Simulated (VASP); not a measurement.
# TiNi (P2_1/m) in VASP: a series of runs

The runs below take TiNi through relaxation of cell and atoms, with PBE.

Everything below comes from runs of VASP 6.6.1. Logs are shortened: lines on timing, memory, paths and dates and some standing lists are left out, and cuts for length are marked.

## 1. The crystal as given

The structure is monoclinic, space group P2_1/m (No. 11). Conventional cell: a = 2.884 Å, b = 4.106 Å, c = 4.667 Å, α = 90.00°, β = 97.94°, γ = 90.00°. Ti (site symmetry m) is surrounded by 7 Ni at 2.51 to 2.62 Å and 2 Ti at 2.88 Å. Ni (site symmetry m) has 7 Ti at 2.51 to 2.62 Å and 4 Ni at 2.61 to 2.88 Å as nearest neighbours.

## 2. Relaxation of cell and atoms, PBE, collinear spin, ferromagnetic start

INCAR reads:

```
  PREC = Accurate
  ENCUT = 520
  EDIFF = 1E-6
  ISMEAR = 0
  SIGMA = 0.1
  LREAL = F
  LASPH = T
  NELM = 120
  ALGO = Normal
  ISIF = 3
  LWAVE = F
  LCHARG = F
  ISPIN = 2
  MAGMOM = 1 1 1 1
  LORBIT = 11
  LMAXMIX = 4
  GGA = PE
  IBRION = 2
  NSW = 90
  EDIFFG = -0.01
```

KPOINTS reads:

```
regular mesh
0
Gamma
  12 9 8
```

POSCAR reads:

```
TiNi
1.0
    2.8837000000      0.0000000000      0.0000000000
    0.0000000000      4.1062000000      0.0000000000
   -0.6445746900      0.0000000000      4.6226773900
Ti Ni
2 2
Direct
    0.4113000000      0.7500000000      0.7184000000
    0.5887000000      0.2500000000      0.2816000000
    0.9613000000      0.2500000000      0.8252000000
    0.0387000000      0.7500000000      0.1748000000
```

Potentials or basis: VASP PAW PBE potentials, release 64 (Ti_sv, Ni).

Command:

```bash
> cat potpaw_PBE.64/Ti_sv/POTCAR potpaw_PBE.64/Ni/POTCAR > POTCAR
> mpirun -np 1 vasp_std > vasp.out
```

OUTCAR:

```text
PREC = Accurate
   ENCUT = 520
   EDIFF = 1E-6
   ISMEAR = 0
   LREAL = F
   LASPH = T
   NELM = 120
   ISIF = 3
   ISPIN = 2
   LORBIT = 11
   GGA = PE
   IBRION = 2
   NSW = 90
   EDIFFG = -0.01

 ion  position               nearest neighbor table
   1  0.411  0.750  0.718-   4 2.51   3 2.52   3 2.52   4 2.60   3 2.60   3 2.60   4 2.62
   2  0.589  0.250  0.282-   3 2.51   4 2.52   4 2.52   3 2.60   4 2.60   4 2.60   3 2.62
   3  0.961  0.250  0.825-   2 2.51   1 2.52   1 2.52   2 2.60   1 2.60   1 2.60   4 2.61   4 2.61
                             2 2.62
   4  0.039  0.750  0.175-   1 2.51   2 2.52   2 2.52   1 2.60   2 2.60   2 2.60   3 2.61   3 2.61
                             1 2.62

  LATTYP: Found a simple monoclinic cell.
 ALAT       =     2.8837000000
 B/A-ratio  =     1.4239345286
 C/A-ratio  =     1.6185456193
 COS(beta)  =    -0.1381014461

  Lattice vectors:

 A1 = (   2.8837000000,   0.0000000000,   0.0000000000)
 A2 = (   0.0000000000,   4.1062000000,   0.0000000000)
 A3 = (  -0.6445746900,   0.0000000000,   4.6226773900)

Analysis of symmetry for initial positions (statically):
=====================================================================
 Subroutine PRICEL returns:
 Original cell was already a primitive cell.

 Routine SETGRP: Setting up the symmetry group for a
 simple monoclinic supercell.

 Subroutine GETGRP returns: Found  4 space group operations
 (whereof  2 operations were pure point group operations)
 out of a pool of  4 trial point group operations.

The static configuration has the point symmetry S_2 .
 The point group associated with its full space group is C_2h.

Analysis of symmetry for dynamics (positions and initial velocities):
=====================================================================
 Subroutine PRICEL returns:
 Original cell was already a primitive cell.

 Routine SETGRP: Setting up the symmetry group for a
 simple monoclinic supercell.

 Subroutine GETGRP returns: Found  4 space group operations
 (whereof  2 operations were pure point group operations)
 out of a pool of  4 trial point group operations.

The dynamic configuration has the point symmetry S_2 .
 The point group associated with its full space group is C_2h.

Analysis of structural, dynamic, and magnetic symmetry:
=====================================================================
 Subroutine PRICEL returns:
 Original cell was already a primitive cell.

 Routine SETGRP: Setting up the symmetry group for a
 simple monoclinic supercell.

 Subroutine GETGRP returns: Found  4 space group operations
 (whereof  2 operations were pure point group operations)
 out of a pool of  4 trial point group operations.

The overall configuration has the point symmetry S_2 .
 The point group associated with its full space group is C_2h.

 Subroutine INISYM returns: Found  4 space group operations
 (whereof  2 operations are pure point group operations),
 and found     1 'primitive' translations

----------------------------------------------------------------------------------------

                                     Primitive cell

  volume of cell :      54.7373

  direct lattice vectors                    reciprocal lattice vectors
     2.883700000  0.000000000  0.000000000     0.346776710  0.000000000  0.048353686
     0.000000000  4.106200000  0.000000000     0.000000000  0.243534168  0.000000000
    -0.644574690  0.000000000  4.622677390     0.000000000  0.000000000  0.216324852

  length of vectors
     2.883700000  4.106200000  4.667400002     0.350131641  0.243534168  0.216324852

  position of ions in fractional coordinates (direct lattice)
     0.411300000  0.750000000  0.718400000
     0.588700000  0.250000000  0.281600000
     0.961300000  0.250000000  0.825200000
     0.038700000  0.750000000  0.174800000

  ion indices of the primitive-cell ions
   primitive index   ion index
                 1           1
                 2           2
                 3           3
                 4           4

----------------------------------------------------------------------------------------

 KPOINTS: regular mesh

Automatic generation of k-mesh.
[... 25 lines left out ...]
  0.166667  0.000000 -0.000000      2.000000
  0.250000  0.000000 -0.000000      2.000000
  0.333333  0.000000  0.000000      2.000000
  0.416667  0.000000  0.000000      2.000000
[... 16 lines left out ...]
  0.083333  0.333333 -0.000000      4.000000
  0.166667  0.333333 -0.000000      4.000000
 [... further k-points ...]
   k-points           NKPTS =    250   k-points in BZ     NKDIM =    250   number of bands    NBANDS=     28
   number of dos      NEDOS =    301   number of ions     NIONS =      4
   total plane-waves  NPLWV =  27648
   dimension x,y,z NGX =    24 NGY =   32 NGZ =   36
   dimension x,y,z NGXF=    48 NGYF=   64 NGZF=   72
   ions per type =               2   2
   NGX,Y,Z   is equivalent  to a cutoff of  13.84, 12.96, 12.82 a.u.
   NGXF,Y,Z  is equivalent  to a cutoff of  27.67, 25.91, 25.65 a.u.
 SYSTEM =  unknown system
   PREC   = accura    normal or accurate (medium, high low for compatibility)
   ISTART =      0    job   : 0-new  1-cont  2-samecut
   ICHARG =      2    charge: 1-file 2-atom 10-const
   ISPIN  =      2    spin polarized calculation?
   LNONCOLLINEAR =      F non collinear calculations
   LSORBIT =      F    spin-orbit coupling
   LASPH  =      T    aspherical Exc in radial PAW
   ENCUT  =  520.0 eV  38.22 Ry    6.18 a.u.   5.36  7.63  8.68*2*pi/ulx,y,z
   NELM   =    120;   NELMIN=  2; NELMDL= -5     # of ELM steps
   EDIFF  = 0.1E-05   stopping-criterion for ELM
   LREAL  =      F    real-space projection
   EDIFFG = -.1E-01   stopping-criterion for IOM
   NSW    =     90    number of steps for IOM
   IBRION =      2    ionic relax: 0-MD 1-quasi-New 2-CG
   NFREE  =      1    steps in history (QN), initial steepest desc. (CG)
   ISIF   =      3    stress and relaxation
   ISYM   =      2    0-nonsym 1-usesym 2-fastsym
   POTIM  = 0.5000    time-step for ionic-motion
   TEBEG  =    0.0;   TEEND  =   0.0 temperature during run
   PSTRESS=    0.0 pullay stress
   NELECT =      44.0000    total number of electrons
   NUPDOWN=      -1.0000    fix difference up-down
   EMIN   =  10.00;   EMAX   =-10.00  energy-range for DOS
   EFERMI =   0.00;   METHOD = LEGACY
   ISMEAR =     0;   SIGMA  =   0.10  broadening in eV -4-tet -1-fermi 0-gaus
   EFERMI_NEDOS =   21; number of points for ismear=-14 and -15
   IALGO  =     38    algorithm
   IMIX   =      4    mixing-type and parameters
     AMIX     =   0.40;   BMIX     =  1.00
     AMIX_MAG =   1.60;   BMIX_MAG =  1.00
  volume/ion in A,a.u.               =      13.68        92.35
  Fermi-wavevector in a.u.,A,eV,Ry     =   1.522175  2.876493 31.524910  2.317015
  Thomas-Fermi vector in A             =   2.630790
   LORBIT       =     11    0 simple, 1 ext, 2 COOP (PROOUT), +10 PAW based schemes
   GGA     = PE    functional components
   LHFCALC =     F    Hartree Fock is set to
   AEXX    =    0.0000 exact exchange contribution
   IVDW    =     0    specifies the selected vdW correction
   LEPSILON=     F    determine dielectric tensor
   LRPA    =     F    only Hartree local field effects (RPA)
 conjugate gradient relaxation of ions
 spin polarized calculation
 Gauss-broadening in eV      SIGMA  =   0.10
  energy-cutoff  :      520.00
  volume of cell :       54.74
 maximum number of plane-waves:      1500
 NGX is ok and might be reduce to    24
   NGX = 11   NGY = 15   NGZ = 17

--------------------------------------- Ionic step        1  -------------------------------------------

 number of electron      44.0000010 magnetization      -0.0002960

 number of electron      44.0000010 magnetization       0.0001022

 Free energy of the ion-electron system (eV)
  ---------------------------------------------------
  ext. energy  EPLUGINS =         0.00000000
  ---------------------------------------------------
  free energy    TOTEN  =       -28.19961210 eV

  energy without entropy =      -28.18269536  energy(sigma->0) =      -28.19115373

------------------------ aborting loop because EDIFF is reached ----------------------------------------

  FORCE on cell =-STRESS in cart. coord.  units (eV):
  Direction    XX          YY          ZZ          XY          YZ          ZX
  --------------------------------------------------------------------------------------
  -------------------------------------------------------------------------------------
  Total        0.5709244     -0.1289831      0.2001081      0.0000000      0.0000000     -0.2362661
  in kB       16.7111162     -3.7753708      5.8572181      0.0000000      0.0000000     -6.9155742
  external PRESSURE =       6.2643211 kB  Pullay stress =       0.0000000 kB
[... 99 lines left out ...]
  FREE ENERGIE OF THE ION-ELECTRON SYSTEM (eV)
  ---------------------------------------------------
  free  energy   TOTEN  =       -28.2051657441 eV

  energy  without entropy=      -28.1897733640  energy(sigma->0) =      -28.19746955

[... ionic steps 4 to 23 ...]

--------------------------------------- Ionic step       24  -------------------------------------------

 number of electron      43.9999995 magnetization      -0.0000007

 number of electron      43.9999995 magnetization       0.0000008
[... 77 lines left out ...]
 number of electron      43.9999995 magnetization      -0.0000004

 number of electron      43.9999995 magnetization       0.0000006

 Free energy of the ion-electron system (eV)
  ---------------------------------------------------
  ext. energy  EPLUGINS =         0.00000000
  ---------------------------------------------------
  free energy    TOTEN  =       -28.21989958 eV

  energy without entropy =      -28.20655939  energy(sigma->0) =      -28.21322948

 E-fermi :   9.0784     XC(G=0): -12.2834

 val. band max:        9.0759640376   @ k =  -0.4167   0.0000   0.2500
 cond. band min:       9.0801440646   @ k =   0.4167   0.0000   0.2500
 fundamental gap:      0.0041800270
 Fermi energy:         9.0783756240

 spin component 1

 k-point     1 :       0.0000    0.0000    0.0000
  band No.  band energies     occupation
      1     -48.0340      1.00000
      2     -47.9978      1.00000
      3     -24.3395      1.00000
      4     -24.3052      1.00000
      5     -24.2039      1.00000
      6     -24.1379      1.00000
[... 733 lines left out ...]
     27      10.7288      0.00000
     28      10.9765      0.00000

 [... further k-points ...]

 spin component 2

 k-point     1 :       0.0000    0.0000    0.0000
  band No.  band energies     occupation
      1     -48.0340      1.00000
      2     -47.9978      1.00000
      3     -24.3395      1.00000
      4     -24.3052      1.00000
      5     -24.2039      1.00000
      6     -24.1379      1.00000
[... 766 lines left out ...]
  FREE ENERGIE OF THE ION-ELECTRON SYSTEM (eV)
  ---------------------------------------------------
  free  energy   TOTEN  =       -28.2198995779 eV

  energy  without entropy=      -28.2065593919  energy(sigma->0) =      -28.21322948

 reached required accuracy - stopping structural energy minimisation

 total charge

# of ion       s       p       d       tot
------------------------------------------
    1        2.233   6.152   1.845  10.230
    2        2.233   6.152   1.845  10.230
    3        0.590   0.510   8.307   9.408
    4        0.590   0.510   8.307   9.408
--------------------------------------------------
tot          5.645  13.326  20.304  39.275

 magnetization (x)

# of ion       s       p       d       tot
------------------------------------------
    1       -0.000   0.000  -0.000  -0.000
    2       -0.000   0.000  -0.000  -0.000
    3        0.000   0.000  -0.000   0.000
    4        0.000   0.000  -0.000   0.000
--------------------------------------------------
tot         -0.000   0.000  -0.000  -0.000
```

It took 62 min on 1 thread of Intel Xeon 6975P-C (Granite Rapids), shared host; peak memory 0.68 GiB.

Results:

```
Free energy                                           : -28.2199 eV
Relaxed volume                                        : 13.82 Å³/atom
Relaxed cell                                          : a = 2.949 Å, b = 4.021 Å, c = 4.769 Å, α = 90.00°, β = 102.07°, γ = 90.00°
Space group after relaxing (to 0.05 Å)                : P2_1/m (No. 11)
Energy gained by relaxing                             : 5.1 meV/atom
Ionic steps                                           : 26
Pressure after relaxing                               : 0.1 GPa
Largest force after relaxing                          : 0.010 eV/Å
Band gap on the k mesh                                : none (metal or under the smearing width)
Net moment                                            : 0.00 μB per cell
Valence electrons inside the program's atomic spheres : Ti 10.23; Ni 9.41
```

Forces on the atoms (eV/Å):
```
Ti   0.001  0.000 -0.002
Ti  -0.001  0.000  0.002
Ni   0.000  0.000 -0.010
Ni   0.000  0.000  0.010
```

Step by step:
```
step  energy change (eV)  largest force (eV/Å)  pressure (GPa)  volume (Å³)
   1              0.0000                0.1174            0.63        54.74
   2             -0.0051                0.0865           -0.56        55.16
   3             -0.0056                0.0906           -1.00        55.33
   4             -0.0089                0.0802           -0.41        55.13
   5             -0.0098                0.1079            0.17        54.96
   6             -0.0111                0.0885            0.31        54.99
   7             -0.0135                0.0552            0.22        55.09
   8             -0.0113                0.1616            0.28        55.28
   9             -0.0139                0.0652            0.18        55.14
  10             -0.0153                0.0559           -0.32        55.35
  11             -0.0156                0.0490           -0.78        55.52
  12             -0.0164                0.0481           -0.63        55.46
  13             -0.0177                0.0469           -0.20        55.31
  14             -0.0169                0.1098            0.72        55.00
  15             -0.0179                0.0657            0.15        55.21
  16             -0.0183                0.0620            0.15        55.22
  17             -0.0192                0.0504            0.09        55.28
  18             -0.0199                0.0374           -0.25        55.38
  19             -0.0201                0.0123            0.40        55.17
  20             -0.0202                0.0166            0.18        55.24
  21             -0.0203                0.0108            0.10        55.30
  22             -0.0203                0.0116           -0.06        55.30
  23             -0.0203                0.0056            0.10        55.24
  24             -0.0203                0.0069            0.25        55.26
  25             -0.0203                0.0094            0.11        55.28
  26             -0.0203                0.0100            0.07        55.29
```

Final structure:
```yaml
crystal:
  lattice:
    - [2.94656, 0.00000, -0.10703]
    - [0.00000, 4.02110, 0.00000]
    - [-0.82711, 0.00000, 4.69634]
  atoms:
    - { symbol: Ti, position: [0.38848, 0.75000, 0.71635] }
    - { symbol: Ti, position: [0.61152, 0.25000, 0.28365] }
    - { symbol: Ni, position: [0.93665, 0.25000, 0.82880] }
    - { symbol: Ni, position: [0.06335, 0.75000, 0.17120] }
```

## 3. Relaxation of cell and atoms, PBE, collinear spin, ferromagnetic start

This run uses another cell than the first one, of 13.82 Å³/atom, 1.010 times its volume.

Edit INCAR of step 2 so:

```diff
@@ -2,3 +2,3 @@
   ENCUT = 520
-  EDIFF = 1E-6
+  EDIFF = 1E-7
   ISMEAR = 0
@@ -18,3 +18,4 @@
   IBRION = 2
-  NSW = 90
-  EDIFFG = -0.01
+  NSW = 60
+  EDIFFG = -0.005
+  POTIM = 0.3
```

KPOINTS is that of step 2.

POSCAR reads:

```
TiNi                                    
1.0
    2.9465630296      0.0000000000     -0.1070324688
    0.0000000000      4.0210971162      0.0000000000
   -0.8271140726      0.0000000000      4.6963360177
  Ti              Ni            
     2     2
Direct
     0.3884783568606597    0.7500000000000000    0.7163500782622750
     0.6115216431393404    0.2500000000000000    0.2836499217377252
     0.9366468510785826    0.2500000000000000    0.8287991221415119
     0.0633531489214172    0.7500000000000000    0.1712008778584880
```

Potentials or basis: VASP PAW PBE potentials, release 64 (Ti_sv, Ni).

Command:

```bash
> cat potpaw_PBE.64/Ti_sv/POTCAR potpaw_PBE.64/Ni/POTCAR > POTCAR
> mpirun -np 1 vasp_std > vasp.out
```

It took 15 min on 1 thread of Intel Xeon 6975P-C (Granite Rapids), shared host; peak memory 0.63 GiB.

Results (log left out):

```
Free energy                                           : -28.2204 eV
Relaxed volume                                        : 13.83 Å³/atom
Relaxed cell                                          : a = 2.949 Å, b = 4.022 Å, c = 4.769 Å, α = 90.00°, β = 102.11°, γ = 90.00°
Space group after relaxing (to 0.05 Å)                : P2_1/m (No. 11)
Energy gained by relaxing                             : 0.0 meV/atom
Ionic steps                                           : 6
Pressure after relaxing                               : 0.0 GPa
Largest force after relaxing                          : 0.003 eV/Å
Band gap on the k mesh                                : none (metal or under the smearing width)
Net moment                                            : 0.00 μB per cell
Valence electrons inside the program's atomic spheres : Ti 10.23; Ni 9.41
```

Forces on the atoms (eV/Å):
```
Ti  -0.001  0.000  0.001
Ti   0.001  0.000 -0.001
Ni  -0.002  0.000 -0.003
Ni   0.002  0.000  0.003
```

Final structure:
```
CELL_PARAMETERS angstrom
2.94726 0.00000 -0.10814
0.00000 4.02188 0.00000
-0.82906 0.00000 4.69689
ATOMIC_POSITIONS crystal
Ti 0.38849 0.75000 0.71633
Ti 0.61151 0.25000 0.28367
Ni 0.93659 0.25000 0.82865
Ni 0.06341 0.75000 0.17135
```

Levels at points of the mesh, in eV from the Fermi level:
Spin up:
```
           k point  band 18  band 19  band 20  band 21  band 22  band 23  band 24  band 25  band 26  band 27
(0.00, 0.00, 0.00)    -1.66    -1.60    -1.57    -0.46     0.23     0.44     0.52     1.60     1.77     1.90
(0.50, 0.00, 0.00)    -1.95    -1.36    -1.24    -1.12    -0.60    -0.17     0.54     1.11     1.32     1.42
(0.00, 0.00, 0.50)    -1.94    -1.78    -1.69    -0.64     0.14     0.22     0.69     0.70     1.51     2.00
(0.50, 0.00, 0.50)    -1.73    -1.42    -1.15    -0.92    -0.50    -0.02     0.74     0.92     1.69     1.74
```
Spin down:
```tsv
k point	band 18	band 19	band 20	band 21	band 22	band 23	band 24	band 25	band 26	band 27
(0.00, 0.00, 0.00)	-1.66	-1.60	-1.57	-0.46	0.23	0.44	0.52	1.60	1.77	1.90
(0.50, 0.00, 0.00)	-1.95	-1.36	-1.24	-1.12	-0.60	-0.17	0.54	1.11	1.32	1.42
(0.00, 0.00, 0.50)	-1.94	-1.78	-1.69	-0.64	0.14	0.22	0.69	0.70	1.51	2.00
(0.50, 0.00, 0.50)	-1.73	-1.42	-1.15	-0.92	-0.50	-0.02	0.74	0.92	1.69	1.74
```
